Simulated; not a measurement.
# How much do the gradients of CsH₂SNO₃ depend on the method?

Cell: a computed structure from the Materials Project (it need not be an observed phase), atoms as given.

Space group P2_1/c (No. 14); a = 8.3231, b = 7.6542, c = 8.7232 Å, β = 115.27°.

| site | Wyckoff | site symmetry | x | y | z |
| --- | --- | --- | --- | --- | --- |
| Cs | 4e | 1 | 0.1837 | 0.8540 | 0.9405 |
| H5 | 4e | 1 | 0.5296 | 0.0075 | 0.3408 |
| H9 | 4e | 1 | 0.6434 | 0.8825 | 0.2643 |
| S | 4e | 1 | 0.7287 | 0.8484 | 0.5449 |
| N | 4e | 1 | 0.6544 | 0.9626 | 0.3638 |
| O21 | 4e | 1 | 0.5964 | 0.7127 | 0.5314 |
| O25 | 4e | 1 | 0.7462 | 0.9809 | 0.6740 |
| O29 | 4e | 1 | 0.8984 | 0.7718 | 0.5661 |

One atom of each set is listed.

First run. Level of theory: DFT, PBE, plane waves and PAW, scalar-relativistic, 420 eV cutoff, Γ-centred 3×3×3 k-points, Fermi–Dirac smearing 0.02 eV.

| site | V_zz (10²¹ V/m²) | η |
| --- | --- | --- |
| Cs | 4.08 | 0.89 |
| H5 | 3.23 | 0.15 |
| H9 | 3.03 | 0.14 |
| S | 2.31 | 0.20 |
| N | -8.52 | 0.38 |
| O21 | 12.73 | 0.13 |
| O25 | 12.79 | 0.12 |
| O29 | 12.65 | 0.17 |

Second run. The same atoms and settings, except that the functional is r2SCAN and the cutoff is 500 eV.

Problem. Given the first result, estimate the second.

Solution. 

| site | V_zz | η | change of V_zz |
| --- | --- | --- | --- |
| Cs | 4.29 | 0.87 | +0.21 |
| H5 | 3.17 | 0.16 | -0.06 |
| H9 | 2.97 | 0.15 | -0.06 |
| S | 2.47 | 0.21 | +0.16 |
| N | -8.79 | 0.38 | -0.27 |
| O21 | 13.22 | 0.13 | +0.49 |
| O25 | 13.26 | 0.13 | +0.47 |
| O29 | 13.10 | 0.17 | +0.45 |

The largest change of V_zz is on O21, from 12.73 to 13.22. In per cent, |V_zz| changes by +5 on Cs, -2 on H, +7 on S, +3 on N, +4 on O (all sites that start above 0.5).

Without spin–orbit coupling (the program notes it for Cs) the gradients can shift by some per cent, and by up to a factor of two, as the program warns.
For the first run: The largest force is 0.3 eV/Å, so the atoms aren't at the calculated equilibrium and relaxing them would move these values.
For the second run: The largest force is 0.6 eV/Å, so the atoms aren't at the calculated equilibrium and relaxing them would move these values.

Time and hardware: of two timed runs behind this (inputs of 32 atoms), the shorter took 38 s of wall time and the longer 76 s, on one thread of Intel Xeon Platinum 8559C (Emerald Rapids). Launch command: `dft run input.yaml --threads 1 --pin off --max-ram 2560MiB --backend cpu --events-out ev --progress --plain --runs-dir out`. The hosts were shared with other jobs. The program was a development build.
